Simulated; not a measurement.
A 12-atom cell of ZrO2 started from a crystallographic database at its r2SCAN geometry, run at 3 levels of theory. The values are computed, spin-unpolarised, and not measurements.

The r2SCANh input:
```yaml
crystal:
  lattice:
    - [5.2866274263, 0.0, 0.0]
    - [0.0, 5.0727027697, 0.0]
    - [0.0, 0.0, 5.0980498608]
  atoms:
    - { symbol: Zr, position: [0.9694349818, 0.7335276702, 0.7512065003] }
    - { symbol: Zr, position: [0.0305650182, 0.2664723298, 0.2512065003] }
    - { symbol: Zr, position: [0.4694349818, 0.2664723298, 0.7512065003] }
    - { symbol: Zr, position: [0.5305650182, 0.7335276702, 0.2512065003] }
    - { symbol: O, position: [0.6341111608, 0.9322157607, 0.8928131634] }
    - { symbol: O, position: [0.3658888392, 0.0677842393, 0.3928131634] }
    - { symbol: O, position: [0.1341111608, 0.0677842393, 0.8928131634] }
    - { symbol: O, position: [0.8658888392, 0.9322157607, 0.3928131634] }
    - { symbol: O, position: [0.7705720014, 0.4636329632, -1.96637e-05] }
    - { symbol: O, position: [0.2294279986, 0.5363670368, 0.4999803363] }
    - { symbol: O, position: [0.2705720014, 0.5363670368, -1.96637e-05] }
    - { symbol: O, position: [0.7294279986, 0.4636329632, 0.4999803363] }
kpoints:
  mp_grid: { grid: [4, 4, 4] }
  band_path:
    path:
      - [0.0, 0.0, 0.0]
      - [0.5, 0.0, 0.0]
      - [0.5, 0.5, 0.0]
      - [0.0, 0.5, 0.0]
      - [0.0, 0.0, 0.5]
      - [0.5, 0.0, 0.5]
      - [0.5, 0.5, 0.5]
      - [0.0, 0.5, 0.5]
      - [0.05, 0.5, 0.0]
    npoints: 1
hamiltonian:
  xc: r2scanh
scf:
  occupations: { method: fixed }
  n_extra_bands: 7
output:
  forces: true
  stress: true
  eigenvalues: true
```

Main results, then, where recorded, the levels near the gap in eV from the Fermi energy (columns number the bands from 0), one row a point of the path (Γ, X, S, Y, Z, U, R, T, S–Y (0.90)):
```
Crystal: 12 atoms, lattice volume = 136.717 Å³
Symmetry: 4 space group operations
Space group: Pca21 (ITA 29)
```
```
Basis set: ecut = 500 eV, 3487 PW (Γ)
Bands: 55, of which v1, the nominal top of the filled ones, is band 48 counted from 1 (47 counted from 0)
k-points: 27 of 64 (time reversal used)
hybrid outer 1: dexx = +4.552e-3 eV, tail = 2.01e-6 eV
hybrid outer 2: dexx = +1.473e-8 eV, tail = 5.29e-9 eV, Δε = 2.81e-4 eV, ΔF = 6.59e-4 eV/Å
Free energy (F): -21350.515772 eV
Fermi energy:    10.230307 eV
--- Forces (eV/Å), atoms counted from 1 ---
  atom   1  Zr    -0.01527      0.02606    -0.02771
  atom   2  Zr      0.01527    -0.02606    -0.02771
  atom   3  Zr    -0.01527    -0.02606    -0.02771
  atom   4  Zr      0.01527      0.02606    -0.02771
  atom   5  O       0.00697      0.00752      0.00738
  atom   6  O     -0.00697    -0.00752      0.00738
  atom   7  O       0.00697    -0.00752      0.00738
  atom   8  O     -0.00697      0.00752      0.00738
  atom   9  O       0.00701      0.02609      0.02031
  atom  10  O     -0.00701    -0.02609      0.02031
  atom  11  O       0.00701    -0.02609      0.02031
  atom  12  O     -0.00701      0.02609      0.02031
--- Stress (GPa, compression-positive) ---
       -1.767684       0.000000       0.000000
        0.000000      -1.804834       0.000000
        0.000000       0.000000      -1.667692
  P = ⅓ Tr σ = -1.7467 GPa (-17.467 kbar)
```
```tsv
band_43	band_44	band_45	band_46	band_47	band_48	band_49	band_50
-0.937	-0.768	-0.265	-0.113	0.000	5.830	5.873	6.067
-0.790	-0.674	-0.674	-0.424	-0.424	5.998	5.998	6.343
-1.007	-0.715	-0.715	-0.466	-0.466	5.606	5.606	5.867
-0.859	-0.740	-0.405	-0.187	-0.119	5.295	5.732	5.839
-0.888	-0.371	-0.371	-0.266	-0.266	5.456	5.456	6.017
-1.418	-0.708	-0.708	-0.708	-0.708	5.938	5.938	5.938
-1.460	-0.848	-0.848	-0.848	-0.848	5.504	5.504	5.504
-1.477	-0.939	-0.939	-0.382	-0.382	5.380	5.380	5.689
-0.880	-0.737	-0.404	-0.225	-0.109	5.298	5.731	5.831
```

The r2SCANh gap is indirect, 5.29 eV (Γ to Y), below the direct gap of 5.41 eV at S–Y (0.90 of the way from S).

Problem. In the first input these blocks are replaced (the band path and keys that only write files left aside):
```yaml
hamiltonian:
  xc: hse06
```
What comes out?

Solution.
```
Basis set: ecut = 420 eV, 2649 PW (Γ)
Bands: 55, of which v1, the nominal top of the filled ones, is band 48 counted from 1 (47 counted from 0)
k-points: 27 of 64 (time reversal used)
Exchange kernel: α = 0.2500, screened, ω = 0.2079 Å⁻¹, Wigner–Seitz truncation, v(0) = 1045.7665 eV·Å³, q-mesh 4×4×4
hybrid outer 1: dexx = +7.647e-2 eV, tail = 1.52e-4 eV
hybrid outer 2: dexx = +8.057e-6 eV, tail = 3.40e-8 eV, Δε = 3.18e-3 eV, ΔF = 3.86e-3 eV/Å
Free energy (F): -21304.467642 eV
Fermi energy:    10.036656 eV
--- Forces (eV/Å), atoms counted from 1 ---
  atom   1  Zr    -0.05559      0.05290    -0.04843
  atom   2  Zr      0.05559    -0.05290    -0.04843
  atom   3  Zr    -0.05559    -0.05290    -0.04843
  atom   4  Zr      0.05559      0.05290    -0.04843
  atom   5  O       0.01418      0.01077      0.02326
  atom   6  O     -0.01418    -0.01077      0.02326
  atom   7  O       0.01418    -0.01077      0.02326
  atom   8  O     -0.01418      0.01077      0.02326
  atom   9  O       0.01612      0.06323      0.02517
  atom  10  O     -0.01612    -0.06323      0.02517
  atom  11  O       0.01612    -0.06323      0.02517
  atom  12  O     -0.01612      0.06323      0.02517
--- Stress (GPa, compression-positive) ---
       -2.648857       0.000000       0.000000
        0.000000      -2.752023       0.000000
        0.000000       0.000000      -2.484878
  P = ⅓ Tr σ = -2.6286 GPa (-26.286 kbar)
```
```tsv
band_43	band_44	band_45	band_46	band_47	band_48	band_49	band_50
-0.984	-0.780	-0.265	-0.114	0.000	6.067	6.124	6.330
-0.815	-0.691	-0.691	-0.430	-0.430	6.244	6.244	6.602
-1.023	-0.733	-0.733	-0.475	-0.475	5.820	5.820	6.108
-0.888	-0.751	-0.419	-0.187	-0.130	5.512	5.962	6.078
-0.918	-0.376	-0.376	-0.277	-0.277	5.687	5.687	6.266
-1.454	-0.724	-0.724	-0.724	-0.724	6.185	6.185	6.185
-1.494	-0.872	-0.872	-0.872	-0.872	5.729	5.729	5.729
-1.502	-0.953	-0.953	-0.395	-0.395	5.599	5.599	5.926
-0.908	-0.749	-0.419	-0.229	-0.117	5.516	5.960	6.070
```
With HSE06 the valence top lies at Γ and the conduction bottom at Y, 5.51 eV higher; the smallest vertical gap, at S–Y (0.90 of the way from S), is 5.63 eV. With the atoms held, the mean pressure is -2.6 GPa (compression positive). (The program warns that its thresholds are loose for a hybrid's stress.)

Problem. Another run on the same cell gave
```
Basis set: ecut = 420 eV, 2649 PW (Γ)
Bands: 55, of which v1, the nominal top of the filled ones, is band 48 counted from 1 (47 counted from 0)
k-points: 27 of 64 (time reversal used)
hybrid outer 1: dexx = +1.012e-1 eV, tail = 1.17e-4 eV
hybrid outer 2: dexx = +1.127e-5 eV, tail = 4.47e-8 eV, Δε = 2.50e-3 eV, ΔF = 5.80e-3 eV/Å
Free energy (F): -21304.100484 eV
Fermi energy:    9.645590 eV
--- Forces (eV/Å), atoms counted from 1 ---
  atom   1  Zr    -0.04839      0.05554    -0.04850
  atom   2  Zr      0.04839    -0.05554    -0.04850
  atom   3  Zr    -0.04839    -0.05554    -0.04850
  atom   4  Zr      0.04839      0.05554    -0.04850
  atom   5  O       0.01354      0.01112      0.02109
  atom   6  O     -0.01354    -0.01112      0.02109
  atom   7  O       0.01354    -0.01112      0.02109
  atom   8  O     -0.01354      0.01112      0.02109
  atom   9  O       0.01398      0.05905      0.02743
  atom  10  O     -0.01398    -0.05905      0.02743
  atom  11  O       0.01398    -0.05905      0.02743
  atom  12  O     -0.01398      0.05905      0.02743
--- Stress (GPa, compression-positive) ---
       -2.567420       0.000000       0.000000
        0.000000      -2.665733       0.000000
        0.000000       0.000000      -2.396111
  P = ⅓ Tr σ = -2.5431 GPa (-25.431 kbar)
```
```tsv
band_43	band_44	band_45	band_46	band_47	band_48	band_49	band_50
-0.990	-0.779	-0.257	-0.107	0.000	6.836	6.897	7.103
-0.816	-0.692	-0.692	-0.426	-0.426	7.018	7.018	7.380
-1.023	-0.732	-0.732	-0.475	-0.475	6.589	6.589	6.878
-0.888	-0.749	-0.417	-0.187	-0.127	6.279	6.735	6.852
-0.917	-0.373	-0.373	-0.277	-0.277	6.457	6.457	7.041
-1.457	-0.726	-0.726	-0.726	-0.726	6.958	6.958	6.958
-1.495	-0.873	-0.873	-0.873	-0.873	6.495	6.495	6.495
-1.503	-0.956	-0.956	-0.396	-0.396	6.368	6.368	6.696
-0.908	-0.747	-0.417	-0.229	-0.114	6.283	6.734	6.843
```
Which level of theory gave it?

Solution. It is PBE0, judged by the exchange loop and the size of the gap (a near hybrid could fit too), on 4×4×4; the blocks that differ from the first input, but for the band path:
```yaml
hamiltonian:
  xc: pbe0
```
PBE0 gives an indirect gap of 6.28 eV, from Γ to Y; the least direct gap is 6.40 eV at S–Y (0.90 of the way from S). The mean pressure at these positions is -2.5 GPa, compression counted positive. The stress of a hybrid is loosely converged here.

Totals of different functionals can't be compared.

The runs are scalar-relativistic, without spin-orbit coupling.

The meshes of the hybrids are coarse, so their gaps aren't converged to the digits shown.

Wall times with 12 atoms in the input: PBE band structure, 33 s; PBE relaxation, 51 s; r2SCAN relaxation, 90 s; HSE06 single point, 4.8 min; PBE0 single point, 5 min; r2SCANh single point, 6.4 min. They ran on 4 threads of Arm Neoverse V1. Launch command: `dft run input.yaml --threads 4 --pin off --max-ram 7372MiB --backend cpu --events-out ev --progress --plain --runs-dir out`. Each time covers all that its run computed. The hosts were shared with other jobs. The program was a development build.
